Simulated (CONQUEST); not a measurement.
TePb:

```xyz
4
Lattice="4.5693 0.0000 0.0000 0.0000 4.5693 0.0000 0.0000 0.0000 6.4620" Properties=species:S:1:pos:R:3 pbc="T T T"
Pb    0.0000    0.0000    0.0000
Pb    2.2847    2.2847    3.2310
Te    0.0000    0.0000    3.2310
Te    2.2847    2.2847    0.0000
```

```yaml
Program: CONQUEST 1.3
Task: single point
Functional: PBE
Potentials_or_basis: PseudoDojo NC PBE, SZP, grid cutoff 120 Ha
k_mesh: 6 × 6 × 4
Occupations: fermi-dirac, width 0.05 eV
Spin: no spin polarisation
```

On this cell: pressure 3.0 GPa; largest force zero by symmetry; band gap on the k mesh 0.91 eV.

The same run follows on a disturbed copy (atoms moved at random, drawn with an rms of 0.05 Å):

```xyz
4
Lattice="4.5693 0.0000 0.0000 0.0000 4.5693 0.0000 0.0000 0.0000 6.4620" Properties=species:S:1:pos:R:3 pbc="T T T"
Pb    2.2634    2.2484    3.2312
Pb    4.5481    4.5330    0.0002
Te    2.2742    2.2806    0.0466
Te    4.5589    4.5653    3.2776
```

What changes?

The energy moves by +1.3 meV/atom; pressure 3.0 GPa; largest force 0.089 eV/Å; band gap on the k mesh 0.92 eV.

Forces in eV/Å, atoms in the order of the input:
```
Pb   0.012  0.046  0.069
Pb   0.012  0.046  0.069
Te  -0.019 -0.047 -0.074
Te  -0.019 -0.047 -0.074
```

The forces don't sum to zero, so they hold noise of the program's grid.

Caveats: the atomic basis is small; spin-orbit coupling is left out, which as a rule narrows the gap of such compounds by several tenths of an eV; the basis of atomic orbitals isn't converged, which shifts pressures, moduli and gaps; the run breaks the cell's symmetry a little (some runs); the box holds several primitive cells, so bands are folded and the points are those of the box's own zone (some runs).

A k mesh can miss the band edges.

Of two timed runs behind this (PBE single point), the shorter needed 29 s of wall time and the longer 30 s, on one thread of Intel Xeon Platinum 8488C (Sapphire Rapids). Launch command: `Conquest`. The hosts were shared with other jobs.
